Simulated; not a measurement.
# Sn-119 Mössbauer parameters in Lu2Sn2O7

Cell: a computed structure from the Materials Project (it need not be an observed phase).

```
CELL_PARAMETERS angstrom
0.00000 5.13271 5.13271
5.13271 0.00000 5.13271
5.13271 5.13271 0.00000
ATOMIC_POSITIONS crystal
Lu 0.12500 0.12500 0.62500
Lu 0.12500 0.62500 0.12500
Lu 0.62500 0.12500 0.12500
Lu 0.12500 0.12500 0.12500
Sn 0.62500 0.62500 0.12500
Sn 0.62500 0.12500 0.62500
Sn 0.12500 0.62500 0.62500
Sn 0.62500 0.62500 0.62500
O 0.25000 0.25000 0.25000
O 0.00000 0.00000 0.00000
O 0.53332 0.96668 0.53332
O 0.28332 0.71668 0.28332
O 0.53332 0.53332 0.96668
O 0.96668 0.53332 0.53332
O 0.53332 0.96668 0.96668
O 0.96668 0.96668 0.53332
O 0.96668 0.53332 0.96668
O 0.71668 0.28332 0.28332
O 0.28332 0.71668 0.71668
O 0.71668 0.28332 0.71668
O 0.28332 0.28332 0.71668
O 0.71668 0.71668 0.28332
```

Atom numbers follow the list; atoms alike are taken as one site, whose name carries the number of the first.

Computed with an electronic-structure code: DFT, r2SCAN, plane waves and PAW, scalar-relativistic, 500 eV cutoff, Γ-centred 4×4×4 k-points, Fermi–Dirac smearing 0.02 eV.

Isomer shifts (against SnO₂) follow from the electron density at the nucleus, δ = α(ρ − ρ₀), with α = 0.093 mm s⁻¹ a₀³ and ρ₀ = 183072.84 a₀⁻³ from a line fitted to 8 measured compounds at this level of theory (rms miss 0.14 mm/s). ΔE_Q = ½eQV_zz(1 + η²/3)^½ with Q = -0.132 b for the 23.9 keV state.

**Question.** Give the isomer shift and quadrupole splitting of each Sn site.

**Answer.** 

| site | atoms | first shell | ρ − ρ₀ (a₀⁻³) | δ (mm/s) | ΔE_Q (mm/s) | η |
| --- | --- | --- | --- | --- | --- | --- |
| Sn | 5, 6, 7, 8 | 6 O at 2.04 Å | 0.9 | 0.09 | -0.95 | 0.00 |

The shift of Sn is typical of Sn(IV) in an ionic setting.

Without spin–orbit coupling (the program notes it for Sn) the gradients can shift by some per cent, and by up to a factor of two, as the program warns. With these PAW files V_zz is typically within 2 to 3 % of all-electron values, but misses above 10 % occur on Sn.

A run of the calculation behind this (22 atoms in its input) took 75 s of wall time on one thread of Arm Neoverse V2. Command: `dft run input.yaml --threads 1 --pin off --max-ram 2560MiB --backend cpu --events-out ev --progress --plain --runs-dir out`. The host was shared with other jobs. The program was a development build.
